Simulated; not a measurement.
# InTe (Fm-3m): settings compared

The runs below take InTe through single point, relaxation of cell and atoms, with PBE, revPBE+D4.

All numbers are computed with an electronic-structure code; they aren't measurements. Logs are shortened: lines on timing, memory, paths and dates and some standing lists are left out, and cuts for length are marked.

## (1) The crystal as given

Symmetry: Fm-3m, No. 225, cubic system. Conventional cell: a = 6.160 Å, b = 6.160 Å, c = 6.160 Å, α = 90.00°, β = 90.00°, γ = 90.00°. Around Te (site symmetry m-3m) lie 6 In at 3.08 Å. In (site symmetry m-3m) has 6 Te at 3.08 Å as nearest neighbours.

## (2) Single point, PBE

input.yaml reads:

```yaml
crystal:
  lattice:
    - [0.0, 3.08, 3.08]
    - [3.08, 0.0, 3.08]
    - [3.08, 3.08, 0.0]
  atoms:
    - { symbol: Te, position: [0.5, 0.5, 0.5] }
    - { symbol: In, position: [0.0, 0.0, 0.0] }
kpoints:
  mp_grid: { grid: [6, 6, 6] }
scf:
  occupations: { method: fermi_dirac, width: 0.06 }
hamiltonian:
  xc: pbe
  pseudopotentials: { kind: all_electron, lapw: { basis_error: 0.003 } }
output:
  forces: true
  stress: true
  eigenvalues: true
```

Potentials or basis: all-electron LAPW, scalar-relativistic.

On the command line:

```sh
$ dft run input.yaml --threads 1 --pin off --max-ram 3072MiB --backend cpu --events-out ev --progress --plain --runs-dir out
```

The program printed:

```text
Warning: RAYON_NUM_THREADS=1 ignored (pool sized by the plan → 1); use --threads N
LAPW: plane waves up to 6.747 Å⁻¹, error target 3.0e-3 eV per atom; small_component_spin mean_spin; In in spheres of 1.563 Å, 21 of its electrons in bands, Dirac shells []; Te in spheres of 1.517 Å, 24 of its electrons in bands, Dirac shells [] (how accurate: hamiltonian.pseudopotentials.lapw.basis_error, Limitations)
Engine: dft, aarch64-unknown-linux-gnu
Pseudopotentials: kind: all_electron
Pseudopotential: Te, LAPW, valence charge 24, lapw/all_electron/scalar/gaussian/Te, Koelling and Harmon's equation, gaussian nucleus
Pseudopotential: In, LAPW, valence charge 21, lapw/all_electron/scalar/gaussian/In, Koelling and Harmon's equation, gaussian nucleus
Functional definition: PBE
  parameter kappa = 0.804
  parameter beta = 0.06672455060314922
  exchange = pbe_x(kappa = kappa, mu = beta*pi^2/3)
  correlation = pbe_c(beta = beta)
Crystal: 2 atoms, lattice volume = 58.436 Å³
Basis set: ecut = 173.41671568403459 eV, 307 PW (Γ), exchange–correlation at level 2
Bands: 27, of which v1, the nominal top of the filled ones, is band 23 counted from 1 (22 counted from 0)
Symmetry: 48 space group operations
Space group: Fm-3m (ITA 225), of the structure as read, at distance tolerance 3.9e-5 Å
k-points: 16 of 216
Non-local potential: Te, projectors of the file, none
Non-local potential: In, projectors of the file, none
Initial density: superposition of atomic densities (chi_scale 0.1, normalization cell, long waves kept (reshape's long-wave potential 0.00 eV rms))
Initial wavefunctions: plane waves of lowest kinetic energy (no species holds an atomic orbital)
Functional: x = pbe(κ = 0.804, μ = 0.2195149727645171), c = pbe(β = 0.06672455060314922)
iter 1 solved again at ethr=3.79e-4 eV; its pass at ethr=1.00e-1 eV (dr2=1.71e-1 eV) is discarded
SCF iter   1: F=—  HF=-344930.910185 eV  |F-HF|=—  |Δ(HF+E_count)|=         —  Δρ=1.24e-2  dr2=1.71e-1  ethr=3.79e-4  ⟨swp⟩=2.8  Hψ=2794  notcnv=0
preconditioner: auto → LDOS  [metal: Δε(μ)=0.038 eV  Ē_g=14.068 eV  σ=0.060 eV  W_gap=0.15  n_scr=14 (ndim 8)  ℏωp=21.2 eV  f_vac=0.021  D(μ)=2.27/eV (n_scr^D=14)  β→1.0]
SCF iter   2: F=—  HF=-344930.871207 eV  |F-HF|=—  |Δ(HF+E_count)|=   3.90e-2  Δρ=5.45e-3  dr2=4.06e-2  ethr=3.79e-4  ⟨swp⟩=2.0  Hψ=1331  notcnv=0
SCF iter   3: F=—  HF=-344930.876561 eV  |F-HF|=—  |Δ(HF+E_count)|=   5.35e-3  Δρ=1.85e-3  dr2=4.79e-3  ethr=9.01e-5  ⟨swp⟩=2.0  Hψ=1265  notcnv=0
SCF iter   4: F=—  HF=-344930.854546 eV  |F-HF|=—  |Δ(HF+E_count)|=   2.20e-2  Δρ=9.08e-4  dr2=8.18e-4  ethr=1.06e-5  ⟨swp⟩=2.5  Hψ=1283  notcnv=0
iter 5 solved again at ethr=1.35e-7 eV; its pass at ethr=1.82e-6 eV (dr2=6.09e-5 eV) is discarded
SCF iter   5: F=—  HF=-344930.854513 eV  |F-HF|=—  |Δ(HF+E_count)|=   3.32e-5  Δρ=2.40e-4  dr2=6.09e-5  ethr=1.35e-7  ⟨swp⟩=2.0  Hψ=2153  notcnv=0
SCF iter   6: F=—  HF=-344930.854488 eV  |F-HF|=—  |Δ(HF+E_count)|=   2.47e-5  Δρ=1.08e-4  dr2=1.15e-5  ethr=1.35e-7  ⟨swp⟩=2.0  Hψ=1262  notcnv=0
SCF iter   7: F=—  HF=-344930.854488 eV  |F-HF|=—  |Δ(HF+E_count)|=   1.14e-7  Δρ=3.17e-5  dr2=9.33e-7  ethr=2.56e-8  ⟨swp⟩=2.6  Hψ=1279  notcnv=0
SCF iter   8: F=-344930.854489 eV  HF=-344930.854489 eV  |F-HF|=1.25e-8  |Δ(HF+E_count)|=   4.20e-7  Δρ=4.32e-6  dr2=8.07e-9  ethr=2.07e-9  ⟨swp⟩=3.0  Hψ=1332  notcnv=0
SCF 1 converged in 8 iterations: F = -344930.854489 eV  dr2 = 8.07e-9
SCF converged after 8 iterations
Free energy (F): -344930.854489 eV
Harris-Foulkes:  -344930.854489 eV  (|F-HF|=1.25e-8)
Internal energy: -344930.830389 eV  (E = F + TS)
E sigma→0 (E₀):  -344930.842439 eV
Entropy (-TS):   -0.024100 eV (-12.050 meV/atom)
Fermi energy:    12.396380 eV
--- Per-component energies (eV) ---
  E_band       = -1653.118575
  E_kinetic    = 363245.195833
  E_xc         = -9144.847250
  E_electrostatic = -699031.178972  (all electrons and nuclei)
  E_smearing   = -0.024100  (= −TS)
  E_closure    = 0.000000  (closes the sum)
  E_atoms      = -344924.661949  (free atoms, spherical and without spin; not in F)
  Σ components = -344930.854489   (vs F -344930.854489, Δ=0.00e0)
  Basis errors (estimates in eV, not in F): energy 1.0e-3 per atom: plane waves 9.6e-4 (5.4e-4 summed), levels above the bands 3.4e-43, relativity 1.7e-7, radial functions 6.6e-5, core shells 4.2e-9; eigenvalues (radial functions only) 2.4e-5; not estimated: angular momenta, meshes, grids; target (lapw.basis_error) 3.0e-3; muffin-tin radii In 1.563 Å, Te 1.517 Å
--- Forces (eV/Å), atoms counted from 1 ---
  atom   1  Te     0.00000000    -0.00000000     0.00000000
  atom   2  In    -0.00000000     0.00000000     0.00000000
  max |Σ_I F_I| component: 8.30e-31 eV/Å
--- Stress (GPa, compression-positive) ---
        2.896539       0.000000       0.000000
        0.000000       2.896539       0.000000
        0.000000       0.000000       2.896539
  P = ⅓ Tr σ = 2.8965 GPa (28.965 kbar)
--- Band table (eV; the first three rows and the last of 16) ---
  k-point 0: bands = ["-147.1317", "-103.0751", "-97.1706", "-97.1706", "-97.1706", "-61.5594", "-61.5594", "-61.5594", "-24.5047", "-24.5047", "-24.5017", "-24.5017", "-24.5017", "-2.1653", "-2.1653", "-2.1435", "-2.1435", "-2.1435", "-0.0857", "10.3374", "10.9062", "10.9062", "10.9062", "17.8727", "17.8727", "17.8727", "18.1131"]
  k-point 1: bands = ["-147.1317", "-103.0751", "-97.1706", "-97.1706", "-97.1706", "-61.5594", "-61.5594", "-61.5594", "-24.5046", "-24.5046", "-24.5016", "-24.5014", "-24.5014", "-2.1729", "-2.1729", "-2.1436", "-2.1374", "-2.1374", "0.1402", "8.3608", "10.9433", "10.9433", "12.5467", "16.4312", "16.5353", "16.5353", "18.2544"]
  k-point 2: bands = ["-147.1317", "-103.0751", "-97.1706", "-97.1706", "-97.1706", "-61.5594", "-61.5594", "-61.5594", "-24.5045", "-24.5045", "-24.5013", "-24.5009", "-24.5009", "-2.1900", "-2.1900", "-2.1447", "-2.1233", "-2.1233", "0.7047", "6.4239", "11.0646", "11.0646", "13.4735", "15.0875", "15.0875", "15.1748", "19.3639"]
  k-point 15: bands = ["-147.1317", "-103.0751", "-97.1706", "-97.1706", "-97.1706", "-61.5594", "-61.5594", "-61.5594", "-24.5050", "-24.5040", "-24.5016", "-24.5005", "-24.5000", "-2.3214", "-2.1662", "-2.1481", "-2.1179", "-2.1013", "1.6922", "7.2583", "7.6669", "8.6163", "11.7928", "16.3936", "16.6012", "19.2015", "20.0199"]
```

It took 5.1 s on 1 thread of Arm Neoverse V1, shared host; peak memory 0.25 GiB.

Results:

| Property | Result |
| --- | --- |
| Free energy | -344930.8545 eV |
| Pressure | 2.9 GPa |
| Band gap on the k mesh | none (metal or under the smearing width) |

Caveat: the k mesh is thin for a metal, which can move the energy by tens of meV per atom. Spin-orbit coupling is left out, which matters for the levels of Te.

## (3) Single point, PBE

input.yaml reads:

```yaml
crystal:
  lattice:
    - [0.0, 3.08, 3.08]
    - [3.08, 0.0, 3.08]
    - [3.08, 3.08, 0.0]
  atoms:
    - { symbol: Te, position: [0.5, 0.5, 0.5] }
    - { symbol: In, position: [0.0, 0.0, 0.0] }
kpoints:
  mp_grid: { grid: [8, 8, 8] }
scf:
  occupations: { method: gaussian, width: 0.015 }
hamiltonian:
  xc: pbe
  pseudopotentials: { kind: all_electron, lapw: { basis_error: 0.001 } }
output:
  forces: true
  stress: true
  eigenvalues: true
```

Potentials or basis: all-electron LAPW, scalar-relativistic.

On the command line:

```sh
$ dft run input.yaml --threads 1 --pin off --max-ram 3072MiB --backend cpu --events-out ev --progress --plain --runs-dir out
```

It took 11 s on 1 thread of Arm Neoverse V1, shared host; peak memory 0.31 GiB.

Results (log left out):

```
Free energy            : -344930.8806 eV
Pressure               : 3.1 GPa
Band gap on the k mesh : none (metal or under the smearing width)
```

Levels at points of the mesh, in eV from the Fermi level:
```csv
k point,band 19,band 20,band 21,band 22,band 23,band 24,band 25,band 26,band 27
"(0.00, 0.00, 0.00)",-12.76,-2.34,-1.77,-1.77,-1.77,5.19,5.19,5.19,5.43
"(0.00, 0.00, -0.50)",-11.59,-7.13,-1.52,-1.52,1.00,1.83,1.83,2.00,8.56
"(0.00, -0.50, -0.50)",-10.97,-5.40,-4.14,-3.41,-3.41,2.63,6.78,6.78,7.96
```

Spin-orbit coupling is left out, which matters for the levels of Te.

## (4) Single point, PBE

input.yaml: that of step 3 with these lines changed.

```diff
@@ -11,3 +11,3 @@
 scf:
-  occupations: { method: gaussian, width: 0.015 }
+  occupations: { method: gaussian, width: 0.022 }
 hamiltonian:
```

On the command line:

```sh
$ dft run input.yaml --threads 1 --pin off --max-ram 3072MiB --backend cpu --events-out ev --progress --plain --runs-dir out
```

Wall time 10 s (1 thread of Arm Neoverse V1, shared host); peak memory 0.31 GiB.

Results (log left out):

```
Free energy            : -344930.8809 eV
Pressure               : 3.0 GPa
Band gap on the k mesh : none (metal or under the smearing width)
```

Levels at points of the mesh, in eV from the Fermi level:
```
             k point  band 21  band 22  band 23  band 24  band 25  band 26
  (0.00, 0.00, 0.00)    -1.77    -1.77    -1.77     5.19     5.19     5.19
 (0.00, 0.00, -0.50)    -1.51    -1.51     1.01     1.83     1.83     2.00
(0.00, -0.50, -0.50)    -4.14    -3.41    -3.41     2.64     6.78     6.78
```

The run has no spin-orbit coupling, so splittings on Te are missing.

(Part 1 of 2 ends here.)
